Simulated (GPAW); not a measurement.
The system is MoS2.

```
Mo S
1.0
     3.22746    0.00000    0.00000
    -1.61373    2.79507    0.00000
     0.00000    0.00000    6.31247
Mo S
1 2
Direct
  0.00000 0.00000 0.50000
  0.66667 0.33333 0.74468
  0.33333 0.66667 0.25532
```

Measurements of this composition are mostly on another form, of space group No. 194.

| Quantity | Value |
| --- | --- |
| Program | GPAW 26.7.0 |
| Task | relaxation of cell and atoms |
| Functional | revPBE |
| Dispersion | D4 |
| Potentials or basis | the program's PAW data sets (release 1.2.1) made for this functional |
| Cutoff | 600 eV |
| Basis | pw |
| k mesh | 9 × 9 × 4 |
| Occupations | fermi-dirac, width 0.05 eV |
| Spin | no spin polarisation |

At the start: pressure -3.4 GPa; volume 18.98 Å³/atom.

Q: Where does the relaxation end?

A: Over 11 steps the energy falls by 51.2 meV/atom and the volume is 16.32 Å³/atom (-14.0 %); space group P-3m1 (No. 164, to 0.05 Å).

Step by step:
```
step  energy change (eV)  largest force (eV/Å)  pressure (GPa)  volume (Å³)
   1              0.0000                0.2984           -3.39        56.94
   2             -0.0100                0.3128           -3.07        56.62
   3             -0.0802                0.3472            1.61        52.01
   4             -0.0844                0.2462            0.77        52.18
   5             -0.0914                0.0223           -0.94        52.17
   6             -0.0946                0.1039           -1.39        52.02
   7             -0.1092                0.3426           -2.58        51.23
   8             -0.1279                0.5077           -3.15        50.05
   9             -0.1424                0.4415           -2.55        49.12
  10             -0.1517                0.1835           -1.11        48.97
  11             -0.1537                0.0060            0.05        48.96
```

Final structure:
```
Mo S
1.0
     3.16791    0.00001   -0.00001
    -1.58395    2.74349    0.00001
    -0.00002    0.00001    5.63295
Mo S
1 2
Cartesian
  0.0000 0.0000 2.8165
  1.5840 0.9145 4.3856
  0.0000 1.8290 1.2474
```

Caveat: the real-space grid changes only in steps as the cell moves.

Time and hardware: the revPBE+D4 cell relaxation behind this (3 atoms in its input) needed 11 min on one thread of Arm Neoverse V2. The host was shared with other jobs.
